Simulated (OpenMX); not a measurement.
The system is SnAs.

```
Sn As
1.0
     0.00000    2.84050    2.84050
     2.84050    0.00000    2.84050
     2.84050    2.84050    0.00000
Sn As
1 1
Cartesian
  0.0000 0.0000 0.0000
  2.8405 2.8405 2.8405
```

Base run:

- Program: OpenMX 3.8.5
- Functional: PBE
- Potentials or basis: OpenMX 2013 PBE set, Sn7.0-s3p2d1, As7.0-s3p2d1, grid cutoff 500 Ry
- k mesh: 9 × 9 × 9
- Occupations: fermi-dirac, width 0.05 eV
- Spin: no spin polarisation

Its results: band gap on the k mesh none (metal or under the smearing width); pressure 7.3 GPa.

**Question.** The run is repeated on the same cell with these changes: potentials or basis from OpenMX 2013 PBE set, Sn7.0-s3p2d1, As7.0-s3p2d1, grid cutoff 500 Ry to OpenMX 2013 PBE set, Sn7.0-s3p2d2, As7.0-s3p2d2, grid cutoff 500 Ry. What comes out?

**Answer.** Band gap on the k mesh none (metal or under the smearing width); pressure 6.3 GPa.

Caveats: the basis of atomic orbitals isn't converged, which shifts pressures, moduli and gaps.

Time and hardware: of two timed runs behind this (PBE single point; inputs of 2 atoms), the shorter took 46 s of wall time and the longer 2.3 min, on one thread of Arm Neoverse V2 or Intel Xeon 6975P-C (Granite Rapids). The hosts were shared with other jobs, which can slow a run.
